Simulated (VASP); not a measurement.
The system is Ti2Ag.

```
CELL_PARAMETERS angstrom
-1.47266 1.47266 5.91196
1.47266 -1.47266 5.91196
1.47266 1.47266 -5.91196
ATOMIC_POSITIONS crystal
Ag 0.00000 0.00000 0.00000
Ti 0.67151 0.67151 0.00000
Ti 0.32849 0.32849 0.00000
```

The cell comes from a database or a generator and needn't be the stable form of this composition.

| Quantity | Value |
| --- | --- |
| Program | VASP 6.6.1 |
| Task | single point |
| Functional | PBE |
| Potentials or basis | VASP PAW PBE potentials, release 64 (Ag, Ti_sv) |
| Cutoff | 520 eV |
| k mesh | 13 × 13 × 13 |
| Occupations | fermi-dirac, width 0.05 eV |
| Spin | no spin polarisation |

On this cell: pressure 1.7 GPa; largest force 0.063 eV/Å; band gap on the k mesh none (metal or under the smearing width).

The same run follows on a disturbed copy (atoms moved at random, drawn with an rms of 0.05 Å):

```
CELL_PARAMETERS angstrom
-1.47266 1.47266 5.91196
1.47266 -1.47266 5.91196
1.47266 1.47266 -5.91196
ATOMIC_POSITIONS crystal
Ag 0.99293 0.98474 0.97174
Ti 0.67932 0.65597 0.99808
Ti 0.33166 0.31928 0.99689
```

Task: What changes?

Result: The energy (extrapolated to zero smearing) moves by +6.0 meV/atom; pressure 1.7 GPa; largest force 0.403 eV/Å; band gap on the k mesh none (metal or under the smearing width).

Forces in eV/Å, atoms in the order of the input:
```
Ag   0.074  0.176 -0.301
Ti   0.024 -0.185  0.357
Ti  -0.097  0.009 -0.056
```

Stress tensor (GPa, compression positive):
```
 1.62  0.01 -0.18
 0.01  1.59  0.00
-0.18  0.00  2.02
```

Run times: of two timed runs behind this (PBE single point; inputs of 3 atoms), the shorter took 8.3 min of wall time and the longer 49 min, on one MPI rank of Intel Xeon Platinum 8488C (Sapphire Rapids). Launch command: `mpirun -np 1 vasp_std > vasp.out`. The hosts were shared, so the times are rough.
